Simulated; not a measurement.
The system is BaFeO3.

```xyz
5
Lattice="4.0200 0.0000 0.0000 0.0000 4.0200 0.0000 0.0000 0.0000 4.0200" Properties=species:S:1:pos:R:3 pbc="T T T"
Ba    0.0000    0.0000    0.0000
Fe    2.0100    2.0100    2.0100
O     2.0100    0.0000    2.0100
O     0.0000    2.0100    2.0100
O     2.0100    2.0100    0.0000
```

Base run:

| Property | Result |
| --- | --- |
| Program | unnamed code |
| Functional | r2SCAN |
| Potentials or basis | built-in PAW |
| Cutoff | 500 eV |
| Density cutoff | 2000 eV |
| k mesh | 7 × 7 × 7 |
| Occupations | fermi-dirac, width 0.05 eV |
| Spin | collinear spin, ferromagnetic start |
| Starting moments | [0.0, 3.0, 0.0, 0.0, 0.0] μB |

Its results: band gap on the k mesh none (metal or under the smearing width); pressure -8.5 GPa; net moment 4.00 μB per cell; site moments Ba +0.01; Fe +3.37; O +0.12 μB.

Q: The run is repeated on the same cell with these changes: functional from r2SCAN to PBEsol; cutoff from 500 eV to 420 eV; density cutoff from 2000 eV to 1680 eV. What comes out?

A: Band gap on the k mesh none (metal or under the smearing width); pressure -12.3 GPa; net moment 3.86 μB per cell; site moments Ba +0.01; Fe +2.99; O +0.18 μB.

Caveats: a cell with one magnetic atom can't hold antiferromagnetic order, which such compounds often take; semilocal functionals often make such compounds metallic where correlation or magnetic order opens a gap, which also shifts bond lengths; the PAW data sets come from PBE, with cores solved anew for the run's functional, which leaves a small shift of forces and pressure; the magnetic or orbital state may not be the lowest (some runs).

Not every run made on this cell is shown here.

Wall-clock times with 5 atoms in the input: PBEsol band structure, 3.8 s on 2 threads of AMD EPYC 9R45 (Zen 5); r2SCAN band structure, 14 s on 2 threads of Intel Xeon Platinum 8488C (Sapphire Rapids). Launch command: `dft run input.yaml --threads 2 --pin off --max-ram 5632MiB --backend cpu --events-out ev --progress --plain --runs-dir out`. Each time covers all that its run computed. The hosts were shared, and the program was a development build.
